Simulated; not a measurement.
**TiSi: how the k-point mesh moves the results**

Computed with an electronic-structure code, DFT PBEsol, scalar-relativistic, plane waves, PAW.

```
CELL_PARAMETERS angstrom
3.80857 -0.00309 0.00726
0.00262 1.81996 2.14759
0.00556 -1.77657 2.11095
ATOMIC_POSITIONS crystal
Ti 0.02486 0.00059 0.04111
Si 0.48513 0.58434 0.57323
```

| Item | Value |
| --- | --- |
| plane-wave cutoff | 420 eV |
| occupation rule | Gaussian smearing, 0.1 eV |
| spin treatment | unpolarised |

The atoms are held and the k-point mesh is swept. Energies are extrapolated to zero smearing and count from the reference run, 8×10×10. The cell was strained and its atoms displaced at random, so that forces don't vanish. The meshes are Γ-centred. Pressure is positive in compression.

Times are rough; the reference took 22 s on 1 thread of Intel(R) Xeon(R) Processor @ 2.70GHz, on a shared host, peak memory 0.48 GiB.

**Question.** One run gave ΔE = 20.1 meV/atom and P = -0.73 GPa. Which k-point mesh did it use, of 1×1×1, 2×2×2, 4×4×4, 4×6×6, 6×8×8?

**Answer.** 4×4×4. All runs:

| mesh | ΔE (meV/atom) | P (GPa) | largest change of a force component (eV/Å) | irreducible points | wall time (s) |
| --- | --- | --- | --- | --- | --- |
| 1×1×1 | 151 | -7.42 | 0.902 | 1 | 1.1 |
| 2×2×2 | -695 | -3.52 | 0.320 | 8 | 1.5 |
| 4×4×4 | 20.1 | -0.73 | 0.077 | 36 | 2.1 |
| 4×6×6 | 4.32 | -0.58 | 0.021 | 76 | 5.3 |
| 6×8×8 | 3.19 | -0.27 | 0.020 | 196 | 9 |
| 8×10×10 | 0.00 | -0.40 | 0.000 | 404 | 22 |